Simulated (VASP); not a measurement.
Input of a VASP 6.6.1 run:

File INCAR:

```
SYSTEM = LiHS
ALGO     = Fast           ! electronic algorithm
EDIFF    = 1E-7           ! SCF threshold, eV
ENCUT    = 520            ! plane-wave cutoff, eV
GGA      = PS             ! functional
ISIF     = 2              ! what is computed and relaxed
ISMEAR   = 0              ! smearing method
LASPH    = .True.         ! aspherical terms in the spheres
LCHARG   = .True.         ! write CHGCAR
LELF     = .True.         ! ELF
LREAL    = .False.        ! projectors in reciprocal space
LVHAR    = .True.       
LWAVE    = .False.        ! write WAVECAR
NBANDS   = 12             ! bands
NELM     = 100            ! most SCF steps
PREC     = Accurate       ! precision mode
SIGMA    = 0.1            ! smearing width, eV
```

Contents of KPOINTS:

```
k-points
0
Gamma
  16 12 12
  0 0 0
```

Contents of POSCAR:

```
LiHS
1.0
    2.8017689866      0.0000000000      0.0000000000
    0.0000000000      2.6046470968      2.6438582368
    0.0000000000     -2.6046470968      2.6438582368
Li H S
1 1 1
Direct
    0.0000000000      0.6285478800      0.6285478800
    0.0000000000      0.0979072900      0.0979072900
    0.5000000000      0.1415448300      0.1415448300
```

Potentials or basis: VASP PAW PBE potentials, release 64 (Li_sv, H, S).

The run is started by

```console
$ cat potpaw_PBE.64/Li_sv/POTCAR potpaw_PBE.64/H/POTCAR potpaw_PBE.64/S/POTCAR > POTCAR
$ mpirun -np 1 vasp_std > vasp.out
```

(1) What does it give for the band gap on the k mesh?

(2) Estimate the largest force.

## Answers

(1) none (metal or under the smearing width).

(2) 0.902 eV/Å.

Caveat: the PAW data sets were made with another functional, which shifts forces and pressure a little.

Cost: the PBEsol single point behind this (3 atoms in its input) needed 78 s on one MPI rank of Intel Xeon 6975P-C (Granite Rapids). The host was shared, so the time is rough.
